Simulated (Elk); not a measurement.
## CaO under changes of volume

One of the cells (13.886 Å³/atom); the others are scaled copies at fixed shape and fractional positions:

```
CELL_PARAMETERS angstrom
0.00000 2.40356 2.40356
2.40356 0.00000 2.40356
2.40356 2.40356 0.00000
ATOMIC_POSITIONS crystal
Ca 0.00000 0.00000 0.00000
O 0.50000 0.50000 0.50000
```

The cell is a database's computed one.

* Program: Elk 11.2.3 (patched build)
* Functional: PBEsol
* Potentials or basis: APW+lo converged
* rgkmax: 10
* k mesh: 10 × 10 × 10
* Occupations: fermi-dirac, width 0.05 eV
* Spin: no spin polarisation

| volume (Å³/atom) | energy over the lowest point (meV/atom) | gap on the mesh (eV) |
| --- | --- | --- |
| 13.052 | 6.59 | 3.52 |
| 13.330 | 1.07 | 3.53 |
| 13.608 | 0.00 | 3.55 |
| 13.886 | 2.93 | 3.55 |
| 14.163 | 9.45 | 3.56 |
| 14.441 | ? | ? |
| 14.719 | 31.73 | 3.57 |

Problem. What does the run at 14.441 Å³/atom give?

Solution. Energy over the lowest point 19.15 meV/atom; gap on the mesh 3.57 eV.

Worked out: A Birch-Murnaghan fit of order 3 (a polynomial in V^(-2/3)) to the other rows has its minimum at 13.54 Å³/atom with B0 = V·E''(V) = 115 GPa and B' = 4.4. It gives 19.15 meV/atom at 14.441 Å³/atom, against the run's 19.15. A parabola through the other rows of the gap, of slope 0.236 eV per unit of ln V there, gives 3.57 eV, against the run's 3.57.

Energies are extrapolated to zero smearing.

A mesh can miss the band edges.

Time and hardware: 7 timed runs behind this (PBEsol equation of state; inputs of 2 atoms) needed 26 to 31 s of wall time each (median 27 s), on 4 threads of Arm Neoverse V1. Launch command: `OMP_NUM_THREADS=4 elk`. The hosts were shared with other jobs.
